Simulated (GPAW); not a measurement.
Runs of GPAW 26.7.0 on AlP. Symmetry: F-43m, No. 216, cubic system. The conventional cell has a = 5.451 Å, b = 5.451 Å, c = 5.451 Å, α = 90.00°, β = 90.00°, γ = 90.00°. P (site symmetry -43m) is surrounded by 4 Al at 2.36 Å. Around Al (site symmetry -43m) lie 4 P at 2.36 Å. 

```tsv
task	level	potentials or basis	spin	cell	k mesh	cutoff (eV)	smearing	random start of the orbitals	mixer	hybrids on these orbitals	oneshot functional	band path	grid spacing	mesh quality	gap on the mesh (eV)	pressure (GPa)
electron localisation function	PBEsol	PAW data sets generated in the run's folder for this functional, pw	off	as given	4 × 4 × 4	510	fermi-dirac 0.01 eV	yes	msr1 nmaxold=20	-	-	-	-	coarse	1.40	(c)
single point	LDA	the program's PAW data sets (release 1.2.1) made for this functional, pw	off	the cell as VASP's run set it	8 × 8 × 8	600	gaussian 0.02 eV	-	-	-	-	-	-	not flagged	1.44	-0.7
one-shot levels of the hybrid HSE06	LDA	the program's PAW data sets (release 1.2.1) made for this functional, pw	off	as given	5 × 5 × 5	500	fermi-dirac 0.05 eV	-	-	["HSE06", "PBE0", "YS-PBE0"]	HSE06	-	-	coarse	(a)	-0.5
single point	PBEsol	PAW data sets generated in the run's folder for this functional, pw	off	as given	8 × 8 × 8	600	gaussian 0.1 eV	-	-	-	-	-	-	not flagged	(b)	1.1
single point	PBE	GPAW PAW data sets (gpaw-data 1.2.1), pw	off	as given	8 × 8 × 8	600	gaussian 0.02 eV	-	-	-	-	-	-	not flagged	1.57	3.0
band structure	PBE	GPAW PAW data sets (gpaw-data 1.2.1), fd	off	as given	8 × 8 × 8	-	fermi-dirac 0.05 eV	-	-	-	-	GXWKGLUWLK,UX	0.16 Å	not flagged	1.57	-
relaxation of cell and atoms	PBEsol+D3(BJ)	PAW data sets generated in the run's folder for this functional, pw	collinear, ferromagnetic start	relaxed to 5 GPa	8 × 8 × 8	600	fermi-dirac 0.05 eV	-	-	-	-	-	-	not flagged	1.30	5.3
single point	LDA	the program's PAW data sets (release 1.2.1) made for this functional, pw	off	as given	8 × 8 × 8	600	gaussian 0.02 eV	-	-	-	-	-	-	not flagged	1.44	-0.7
```

Task: Estimate the missing entries.

Result: (a) 1.67; (b) 1.43; (c) 1.6.

Caveats: some runs use coarse meshes; the cutoff is short for stress and forces, so pressures can be off by a GPa or more (some runs); energy and the plain gap are those of the semilocal run (some runs); the hybrids' values are one shot on its orbitals and mesh (some runs); an odd mesh through Γ misses points on the zone boundary, where band edges often lie (some runs); each step starts from the last one's moments, so a moment once lost doesn't come back (some runs); the real-space grid changes only in steps as the cell moves (some runs).

Time and hardware: 8 timed runs behind this (inputs of 2 atoms) took 6.7 s to 1.9 min of wall time each (median 12 s), on one thread of various Arm Neoverse and Intel Xeon processors. Of these: LDA single point (2 runs), 9.9 to 10 s each; PBE single point, 11 s; PBEsol single point, 13 s; PBEsol+D3(BJ) cell relaxation, 63 s; PBE band structure, 1.9 min. Each time covers all that its run computed. The hosts were shared with other jobs.
